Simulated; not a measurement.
## TiH2: the effect of Hubbard term

The system is TiH2.

```
Ti H
1.0
    -1.59650    1.59650    2.13350
     1.59650   -1.59650    2.13350
     1.59650    1.59650   -2.13350
Ti H
1 2
Cartesian
  0.0000 0.0000 0.0000
  1.5965 0.0000 1.0668
  0.0000 1.5965 1.0668
```

Alike in all runs:

```yaml
Program: an electronic-structure code
Task: projected density of states
Functional: r2SCAN
Potentials_or_basis: built-in PAW
Cutoff: "500 eV (not typed: the program's choice for these potentials)"
k_mesh: 12 × 12 × 12
Occupations: fermi-dirac, width 0.05 eV
Spin: no spin polarisation
Hubbard_projectors: ortho-atomic (the default)
Double_counting: fll (the default)
```

| Hubbard term | pressure (GPa) |
| --- | --- |
| none | -2.8 |
| Ti d U = 1 eV | -1.7 |
| Ti d U = 2 eV | -0.3 |
| Ti d U = 3 eV | 2.2 |
| Ti d U = 4 eV | ? |

Q: What does the run with Hubbard term Ti d U = 4 eV give?

A: Pressure 9.8 GPa.

Worked out: A parabola through the other rows of the pressure, of slope 3.39 GPa per eV there, extrapolates to 5.2 GPa, against the run's 9.8.

Caveats: the PAW data sets come from PBE, with cores solved anew for the run's functional, which leaves a small shift of forces and pressure; the density of states is complete only up to the lowest level of the last band computed; U without spin polarisation on a metal has little footing (some runs); the U is typed as a test and isn't derived for this compound (some runs).

Time and hardware: 5 timed runs behind this (inputs of 3 atoms) needed 6.5 to 9.1 s of wall time each (median 8.9 s), on 2 threads of AMD EPYC 7R43 (Zen 3). Launch command: `dft run input.yaml --threads 2 --pin off --max-ram 5632MiB --backend cpu --events-out ev --progress --plain --runs-dir out`. The hosts were shared, so the times are rough. The program was a development build.
